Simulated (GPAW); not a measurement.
AlAs:

```
CELL_PARAMETERS angstrom
0.00000 2.83040 2.83040
2.83040 0.00000 2.83040
2.83040 2.83040 0.00000
ATOMIC_POSITIONS crystal
As 0.75000 0.75000 0.75000
Al 0.00000 0.00000 0.00000
```

Base run:

| Quantity | Value |
| --- | --- |
| Program | GPAW 26.7.0 |
| Functional | AM05 |
| Potentials or basis | PAW data sets generated in the run's folder for this functional |
| Cutoff | 400 eV |
| Basis | pw |
| k mesh | 7 × 7 × 7 |
| Occupations | fermi-dirac, width 0.001 eV |
| Spin | no spin polarisation |

Its results: band gap on the k mesh 1.50 eV, indirect (least direct gap 2.03 eV); electronic dielectric tensor (diagonal) 8.61.

The run is repeated on the same cell with these changes: functional from AM05 to RPBE; potentials or basis from PAW data sets generated in the run's folder for this functional to the program's PAW data sets (release 1.2.1) made for this functional. What comes out?

Band gap on the k mesh 1.62 eV, indirect (least direct gap 2.19 eV); electronic dielectric tensor (diagonal) 8.24.

Caveats: the long-wavelength limit can be off by a per cent or two.

A k mesh can miss the band edges.

Timing: two timed runs behind this (inputs of 2 atoms) needed 1.7 min of wall time each, on one thread of Arm Neoverse V1. The hosts were shared with other jobs.
